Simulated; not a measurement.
# AlGaN2: H interstitial

Theory: DFT PBE, scalar-relativistic, plane waves, PAW. Settings: 420 eV cutoff, 2×2×2 k-mesh, shifted by half a step, Gaussian smearing of 0.01 eV, collinear spin in charge 0 alone.

Host crystal, relaxed:

```yaml
crystal:
  lattice:
    - [3.16827, 0.00000, 0.00000]
    - [0.00000, 3.16827, 0.00000]
    - [0.00000, 0.00000, 4.46314]
  atoms:
    - { symbol: Al, position: [0.50000, 0.50000, 0.50000] }
    - { symbol: Ga, position: [0.00000, 0.00000, 0.00000] }
    - { symbol: N, position: [0.50000, 0.00000, 0.73827] }
    - { symbol: N, position: [0.00000, 0.50000, 0.26173] }
```

Supercell of 32 atoms, rows in host cell vectors: 0 -2 1; 0 2 1; -2 0 -1. Atoms relax at the host's cell from a start displaced at random by 0.06 Å near the defect, so other minima may exist. The cell is small, so energies carry finite-size errors of tenths of an eV. The host's Kohn–Sham gap is 2.65 eV. Atoms are taken from and returned to the elements' standard states. Charged cells are corrected for image charges with the computed static dielectric tensor (mean 9.6) and aligned with the host's potential at far atoms (alignment terms reach 0.15 eV; the program doubts the alignment in some charges, where it is up to 0.15 eV). No band-filling term is added, and the Fermi level counts from the host's valence band top.

Defect: H interstitial at (0.000, 0.500, 0.750) of the host cell.

Problem. What is the formation energy of the neutral defect?

Solution. 2.82 eV.

Problem. Does the neutral defect carry a moment, and how do its surroundings relax?

Solution. It changes the cell's moment by 1.00 μB. The nearest neighbours before are 2 Al at 1.94 Å, 2 Ga at 1.94 Å, 1 N at 2.18 Å, 4 N at 2.24 Å, 1 N at 2.28 Å; after relaxation the atoms near the site are 2 Al at 1.92 Å, 2 Ga at 1.95 Å, 1 N at 2.20 Å, 4 N at 2.28 Å, 1 N at 2.34 Å; the largest move is 0.04 Å.

Problem. Charges +1, 0, -1 were computed. Which is stable where in the gap?

Solution. Among the charges computed the stable one is +1 at the valence band top, changing to -1 at 2.07 eV. Other sites of the defect weren't tried. Levels between neighbouring charges: (+1/0) 2.95 eV, (0/-1) 1.20 eV.

Run times: 8 of the runs behind this needed 1.9 s to 3 min of wall time each (median 20 s), on 1 to 4 threads of Arm Neoverse N1 or Intel Xeon at 2.7 GHz (where recorded). For example: PBE single point (32 atoms), 12 s on 4 threads; PBE relaxation (3 runs, 33 atoms), 50 s to 3 min each on 4 threads. Launch command of the longest: `dft run input.yaml --threads 4 --pin off --max-ram 10240MiB --backend cpu --events-out ev --progress --plain --runs-dir out`. The times give a sense of scale, and aren't a controlled comparison. Some machines were shared, so the times are rough. The program was a development build.
